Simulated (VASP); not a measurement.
# AlH3 (Pnnm) in VASP: single point with PBE

Aim: the single point of AlH3 with PBE.

Everything below comes from runs of VASP 6.6.1. Logs are shortened: lines on timing, memory, paths and dates and some standing lists are left out, and cuts for length are marked.

## (1) The structure

It takes space group Pnnm (No. 58, orthorhombic). Conventional cell: a = 5.381 Å, b = 7.356 Å, c = 5.775 Å, α = 90.00°, β = 90.00°, γ = 90.00°. Around Al (site symmetry 2/m) lie 6 H at 1.72 to 1.74 Å. Al (site symmetry m) is surrounded by 6 H at 1.68 to 1.76 Å. H (site symmetry 2/m) is surrounded by 2 Al at 1.68 Å. Around H (site symmetry 1) lie 2 Al at 1.72 to 1.73 Å. Around H (site symmetry m) lie 2 Al at 1.72 to 1.76 Å. Around H (site symmetry m) lie 2 Al at 1.70 to 1.74 Å.

## (2) Single point, PBE

The input, INCAR:

```
SYSTEM = AlH3
PREC     = Accurate       ! precision mode
ENCUT    = 520            ! plane-wave cutoff, eV
EDIFF    = 1E-6           ! SCF threshold, eV
ISMEAR   = -1             ! smearing method
SIGMA    = 0.02           ! smearing width, eV
LREAL    = Auto         
LASPH    = .TRUE.         ! aspherical terms in the spheres
NELM     = 100            ! most SCF steps
ALGO     = Fast           ! electronic algorithm
ISIF     = 2              ! what is computed and relaxed
LWAVE    = .FALSE.        ! write WAVECAR
LCHARG   = .FALSE.        ! write CHGCAR
GGA      = PE             ! functional
NBANDS   = 36             ! bands
```

The input, KPOINTS:

```
Automatic mesh
0
G
  4 3 4
  0 0 0
```

The input, POSCAR:

```
AlH3
1.0
    5.3806200000      0.0000000000      0.0000000000
    0.0000000000      7.3555300000      0.0000000000
    0.0000000000      0.0000000000      5.7750900000
Al H
6 18
Direct
    0.0000000000      0.0000000000      0.5000000000
    0.5000000000      0.5000000000      0.0000000000
    0.7889083061      0.0864860659      0.0000000000
    0.2110916939      0.9135139341      0.0000000000
    0.2889083061      0.4135139341      0.5000000000
    0.7110916939      0.5864860659      0.5000000000
    0.0000000000      0.5000000000      0.5000000000
    0.5000000000      0.0000000000      0.0000000000
    0.7965613289      0.0861128075      0.2987747659
    0.2034386711      0.9138871925      0.2987747659
    0.2965613289      0.4138871925      0.2012252341
    0.7034386711      0.5861128075      0.2012252341
    0.2034386711      0.9138871925      0.7012252341
    0.7965613289      0.0861128075      0.7012252341
    0.7034386711      0.5861128075      0.7987747659
    0.2965613289      0.4138871925      0.7987747659
    0.1009119588      0.1393929536      0.0000000000
    0.8990880412      0.8606070464      0.0000000000
    0.6009119588      0.3606070464      0.5000000000
    0.3990880412      0.6393929536      0.5000000000
    0.6787451005      0.3024986582      0.0000000000
    0.3212548995      0.6975013418      0.0000000000
    0.1787451005      0.1975013418      0.5000000000
    0.8212548995      0.8024986582      0.5000000000
```

Potentials or basis: VASP PAW PBE potentials, release 64 (Al, H).

Run with:

```sh
$ cat potpaw_PBE.64/Al/POTCAR potpaw_PBE.64/H/POTCAR > POTCAR
$ mpirun -np 1 vasp_std > vasp.out
```

OUTCAR:

```text
SYSTEM = AlH3
   PREC = Accurate
   ENCUT = 520
   EDIFF = 1E-6
   ISMEAR = -1
   LREAL = Auto
   LASPH = .TRUE.
   NELM = 100
   ISIF = 2
   GGA = PE

 ion  position               nearest neighbor table
   1  0.000  0.000  0.500-   9 1.72  10 1.72  13 1.72  14 1.72  23 1.74  24 1.74   3 3.17   4 3.17
                             3 3.17   4 3.17
   2  0.500  0.500  0.000-  11 1.72  12 1.72  15 1.72  16 1.72  21 1.74  22 1.74   5 3.17   6 3.17
                             5 3.17   6 3.17
   3  0.789  0.086  0.000-   8 1.68  21 1.70  17 1.72   9 1.73  14 1.73  18 1.76   4 2.60   1 3.17
                             1 3.17   4 3.36
   4  0.211  0.914  0.000-   8 1.68  22 1.70  18 1.72  10 1.73  13 1.73  17 1.76   3 2.60   1 3.17
                             1 3.17   3 3.36
   5  0.289  0.414  0.500-   7 1.68  23 1.70  19 1.72  11 1.73  16 1.73  20 1.76   6 2.60   2 3.17
                             2 3.17   6 3.36
   6  0.711  0.586  0.500-   7 1.68  24 1.70  20 1.72  12 1.73  15 1.73  19 1.76   5 2.60   2 3.17
                             2 3.17   5 3.36
   7  0.000  0.500  0.500-   5 1.68   6 1.68
   8  0.500  0.000  0.000-   3 1.68   4 1.68
   9  0.797  0.086  0.299-   1 1.72   3 1.73
  10  0.203  0.914  0.299-   1 1.72   4 1.73
  11  0.297  0.414  0.201-   2 1.72   5 1.73
  12  0.703  0.586  0.201-   2 1.72   6 1.73
[... 10 lines left out ...]
  23  0.179  0.198  0.500-   5 1.70   1 1.74
  24  0.821  0.802  0.500-   6 1.70   1 1.74

  LATTYP: Found a simple orthorhombic cell.
 ALAT       =     5.3806200000
 B/A-ratio  =     1.0733131126
 C/A-ratio  =     1.3670413447

  Lattice vectors:

 A1 = (  -5.3806200000,   0.0000000000,   0.0000000000)
 A2 = (   0.0000000000,   0.0000000000,   5.7750900000)
 A3 = (   0.0000000000,   7.3555300000,   0.0000000000)

Analysis of symmetry for initial positions (statically):
=====================================================================
 Subroutine PRICEL returns:
 Original cell was already a primitive cell.

 Routine SETGRP: Setting up the symmetry group for a
 simple orthorhombic supercell.

 Subroutine GETGRP returns: Found  8 space group operations
 (whereof  4 operations were pure point group operations)
 out of a pool of  8 trial point group operations.

The static configuration has the point symmetry C_2h.
 The point group associated with its full space group is D_2h.

Analysis of symmetry for dynamics (positions and initial velocities):
=====================================================================
 Subroutine PRICEL returns:
 Original cell was already a primitive cell.

 Routine SETGRP: Setting up the symmetry group for a
 simple orthorhombic supercell.

 Subroutine GETGRP returns: Found  8 space group operations
 (whereof  4 operations were pure point group operations)
 out of a pool of  8 trial point group operations.

The dynamic configuration has the point symmetry C_2h.
 The point group associated with its full space group is D_2h.

 Subroutine INISYM returns: Found  8 space group operations
 (whereof  4 operations are pure point group operations),
 and found     1 'primitive' translations

----------------------------------------------------------------------------------------

                                     Primitive cell

  volume of cell :     228.5625

  direct lattice vectors                    reciprocal lattice vectors
     5.380620000  0.000000000  0.000000000     0.185852188  0.000000000  0.000000000
     0.000000000  7.355530000  0.000000000     0.000000000  0.135952134  0.000000000
     0.000000000  0.000000000  5.775090000     0.000000000  0.000000000  0.173157475

  length of vectors
     5.380620000  7.355530000  5.775090000     0.185852188  0.135952134  0.173157475

  position of ions in fractional coordinates (direct lattice)
     0.000000000  0.000000000  0.500000000
     0.500000000  0.500000000  0.000000000
     0.788908306  0.086486066  0.000000000
     0.211091694  0.913513934  0.000000000
     0.288908306  0.413513934  0.500000000
     0.711091694  0.586486066  0.500000000
[... 16 lines left out ...]
     0.178745101  0.197501342  0.500000000
     0.821254899  0.802498658  0.500000000

  ion indices of the primitive-cell ions
   primitive index   ion index
                 1           1
                 2           2
                 3           3
                 4           4
                 5           5
                 6           6
[... 16 lines left out ...]
                23          23
                24          24

----------------------------------------------------------------------------------------

 KPOINTS: Automatic mesh

Automatic generation of k-mesh.
 Grid dimensions read from file:
 generate k-points for:    4    3    4

 Generating k-lattice:

  Cartesian coordinates                     Fractional coordinates (reciprocal lattice)
     0.046463047  0.000000000  0.000000000     0.250000000  0.000000000  0.000000000
     0.000000000  0.045317378  0.000000000     0.000000000  0.333333333  0.000000000
     0.000000000  0.000000000  0.043289369     0.000000000  0.000000000  0.250000000

  Length of vectors
     0.046463047  0.045317378  0.043289369

  Shift w.r.t. Gamma in fractional coordinates (k-lattice)
     0.000000000  0.000000000  0.000000000

 Subroutine IBZKPT returns following result:
 ===========================================

 Found     18 irreducible k-points:

 Following reciprocal coordinates:
            Coordinates               Weight
  0.000000  0.000000  0.000000      1.000000
  0.250000  0.000000  0.000000      2.000000
  0.500000  0.000000  0.000000      1.000000
  0.000000  0.333333  0.000000      2.000000
  0.250000  0.333333  0.000000      4.000000
  0.500000  0.333333  0.000000      2.000000
[... 10 lines left out ...]
  0.250000  0.333333  0.500000      4.000000
  0.500000  0.333333  0.500000      2.000000
   k-points           NKPTS =     18   k-points in BZ     NKDIM =     18   number of bands    NBANDS=     36
   number of dos      NEDOS =    301   number of ions     NIONS =     24
   total plane-waves  NPLWV = 107520
   dimension x,y,z NGX =    40 NGY =   56 NGZ =   48
   dimension x,y,z NGXF=    80 NGYF=  112 NGZF=   96
   ions per type =               6  18
   NGX,Y,Z   is equivalent  to a cutoff of  12.36, 12.66, 13.82 a.u.
   NGXF,Y,Z  is equivalent  to a cutoff of  24.72, 25.31, 27.64 a.u.
 SYSTEM =  AlH3
   PREC   = accura    normal or accurate (medium, high low for compatibility)
   ISTART =      0    job   : 0-new  1-cont  2-samecut
   ICHARG =      2    charge: 1-file 2-atom 10-const
   ISPIN  =      1    spin polarized calculation?
   LNONCOLLINEAR =      F non collinear calculations
   LSORBIT =      F    spin-orbit coupling
   LASPH  =      T    aspherical Exc in radial PAW
   ENCUT  =  520.0 eV  38.22 Ry    6.18 a.u.  10.00 13.68 10.74*2*pi/ulx,y,z
   NELM   =    100;   NELMIN=  2; NELMDL= -5     # of ELM steps
   EDIFF  = 0.1E-05   stopping-criterion for ELM
   LREAL  =      T    real-space projection
   EDIFFG = 0.1E-04   stopping-criterion for IOM
   NSW    =      0    number of steps for IOM
   IBRION =     -1    ionic relax: 0-MD 1-quasi-New 2-CG
   NFREE  =      0    steps in history (QN), initial steepest desc. (CG)
   ISIF   =      2    stress and relaxation
   ISYM   =      2    0-nonsym 1-usesym 2-fastsym
   POTIM  = 0.5000    time-step for ionic-motion
   TEBEG  =    0.0;   TEEND  =   0.0 temperature during run
   PSTRESS=    0.0 pullay stress
   NELECT =      36.0000    total number of electrons
   NUPDOWN=      -1.0000    fix difference up-down
   EMIN   =  10.00;   EMAX   =-10.00  energy-range for DOS
   EFERMI =   0.00;   METHOD = LEGACY
   ISMEAR =    -1;   SIGMA  =   0.02  broadening in eV -4-tet -1-fermi 0-gaus
   EFERMI_NEDOS =   21; number of points for ismear=-14 and -15
   IALGO  =     68    algorithm
   IMIX   =      4    mixing-type and parameters
     AMIX     =   0.40;   BMIX     =  1.00
     AMIX_MAG =   1.60;   BMIX_MAG =  1.00
  volume/ion in A,a.u.               =       9.52        64.27
  Fermi-wavevector in a.u.,A,eV,Ry     =   0.884112  1.670730 10.635050  0.781654
  Thomas-Fermi vector in A             =   2.004968
   LORBIT       =      0    0 simple, 1 ext, 2 COOP (PROOUT), +10 PAW based schemes
   GGA     = PE    functional components
   LHFCALC =     F    Hartree Fock is set to
   AEXX    =    0.0000 exact exchange contribution
   IVDW    =     0    specifies the selected vdW correction
   LEPSILON=     F    determine dielectric tensor
   LRPA    =     F    only Hartree local field effects (RPA)
 non-spin polarized calculation
 RMM-DIIS sequential band-by-band and
  energy-cutoff  :      520.00
  volume of cell :      228.56
 maximum number of plane-waves:      6204
   NGX = 21   NGY = 27   NGZ = 21

 number of electron      35.9999996 magnetization

 Free energy of the ion-electron system (eV)
  ---------------------------------------------------
  ext. energy  EPLUGINS =         0.00000000
  ---------------------------------------------------
  free energy    TOTEN  =       -83.37193031 eV

  energy without entropy =      -83.37193031  energy(sigma->0) =      -83.37193031

 E-fermi :   0.9068     XC(G=0):  -8.1041

 val. band max:        0.4349122912   @ k =   0.5000   0.0000   0.0000
 cond. band min:       3.6878413916   @ k =   0.2500   0.0000   0.0000
 fundamental gap:      3.2529291004
 Fermi energy:         0.9067926852

 k-point     1 :       0.0000    0.0000    0.0000
  band No.  band energies     occupation
      1      -8.3336      2.00000
      2      -7.1048      2.00000
      3      -4.9615      2.00000
      4      -4.8410      2.00000
      5      -4.3343      2.00000
      6      -3.7282      2.00000
[... 22 lines left out ...]
     29       8.2210      0.00000
     30       8.2694      0.00000

 k-point     2 :       0.2500    0.0000    0.0000
  band No.  band energies     occupation
      1      -8.0970      2.00000
      2      -7.0695      2.00000
      3      -5.4577      2.00000
      4      -4.8571      2.00000
      5      -4.2038      2.00000
      6      -3.6871      2.00000
[... 520 lines left out ...]
 k-point    18 :       0.5000    0.3333    0.5000
  band No.  band energies     occupation
      1      -6.6913      2.00000
      2      -6.6913      2.00000
      3      -6.1642      2.00000
      4      -6.1642      2.00000
      5      -5.2799      2.00000
      6      -5.2799      2.00000
[... 22 lines left out ...]
     29       7.8156      0.00000
     30       7.8156      0.00000
 [bands above 30 left out]

------------------------ aborting loop because EDIFF is reached ----------------------------------------

  FORCE on cell =-STRESS in cart. coord.  units (eV):
  Direction    XX          YY          ZZ          XY          YZ          ZX
  --------------------------------------------------------------------------------------
  -------------------------------------------------------------------------------------
  Total        1.9120626      1.5901910      0.9245047      0.0000000      0.0000000      0.0000000
  in kB       13.4031735     11.1469182      6.4805914      0.0000000      0.0000000      0.0000000
  external PRESSURE =      10.3435611 kB  Pullay stress =       0.0000000 kB

 VOLUME and BASIS-vectors are now :
 -----------------------------------------------------------------------------
  energy-cutoff  :      520.00
  volume of cell :      228.56
      direct lattice vectors                 reciprocal lattice vectors
     5.380620000  0.000000000  0.000000000     0.185852188  0.000000000  0.000000000
     0.000000000  7.355530000  0.000000000     0.000000000  0.135952134  0.000000000
     0.000000000  0.000000000  5.775090000     0.000000000  0.000000000  0.173157475

 POSITION                                       TOTAL-FORCE (eV/Angst)
 -----------------------------------------------------------------------------------
      0.00000      0.00000      2.88754         0.000000      0.000000     -0.000000
      2.69031      3.67776      0.00000         0.000000      0.000000     -0.000000
      4.24482      0.63615      0.00000         0.003690     -0.011141     -0.000000
      1.13580      6.71938      0.00000        -0.003690      0.011141     -0.000000
      1.55451      3.04161      2.88754         0.003690      0.011141     -0.000000
      3.82611      4.31392      2.88754        -0.003690     -0.011141     -0.000000
[... 16 lines left out ...]
      0.96176      1.45273      2.88754        -0.011254     -0.017167     -0.000000
      4.41886      5.90280      2.88754         0.011254      0.017167     -0.000000
 -----------------------------------------------------------------------------------
    total drift:                               -0.000000      0.000000     -0.000000

  FREE ENERGIE OF THE ION-ELECTRON SYSTEM (eV)
  ---------------------------------------------------
  free  energy   TOTEN  =       -83.3719303136 eV

  energy  without entropy=      -83.3719303135  energy(sigma->0) =      -83.37193031
```

Wall time 4.2 min (1 thread of Intel Xeon Platinum 8488C (Sapphire Rapids), shared host); peak memory 0.36 GiB.

What came out:

```yaml
Free_energy: -83.3719 eV
Pressure: 1.0 GPa
Largest_force: 0.021 eV/Å
Band_gap_on_the_k_mesh: 3.25 eV, indirect (least direct gap 3.48 eV)
```

Forces in eV/Å, atoms in the order of the input:
```
Al   0.000  0.000  0.000
Al   0.000  0.000  0.000
Al   0.004 -0.011  0.000
Al  -0.004  0.011  0.000
Al   0.004  0.011  0.000
Al  -0.004 -0.011  0.000
H    0.000  0.000  0.000
H    0.000  0.000  0.000
H    0.005 -0.004  0.008
H   -0.005  0.004  0.008
H    0.005  0.004 -0.008
H   -0.005 -0.004 -0.008
H   -0.005  0.004 -0.008
H    0.005 -0.004 -0.008
H   -0.005 -0.004  0.008
H    0.005  0.004  0.008
H    0.004 -0.006  0.000
H   -0.004  0.006  0.000
H    0.004  0.006  0.000
H   -0.004 -0.006  0.000
H   -0.011  0.017  0.000
H    0.011 -0.017  0.000
H   -0.011 -0.017  0.000
H    0.011  0.017  0.000
```

Stress tensor (GPa, compression positive):
```
1.34 0.00 0.00
0.00 1.11 0.00
0.00 0.00 0.65
```

Levels at points of the mesh, in eV from the valence-band top:
```
           k point  band 15  band 16  band 17  band 18  band 19  band 20  band 21  band 22
(0.00, 0.00, 0.00)    -1.65    -1.61    -1.32    -0.50     3.62     3.64     4.25     5.34
(0.50, 0.00, 0.00)    -1.46    -1.46     0.00     0.00     3.82     3.82     5.08     5.08
(0.00, 0.00, 0.50)    -1.13    -1.13    -1.03    -1.03     3.70     3.70     5.09     5.09
(0.50, 0.00, 0.50)    -0.59    -0.59    -0.04    -0.04     4.89     4.89     4.93     4.93
```

Caveat: an odd mesh through Γ misses points on the zone boundary, where band edges often lie.
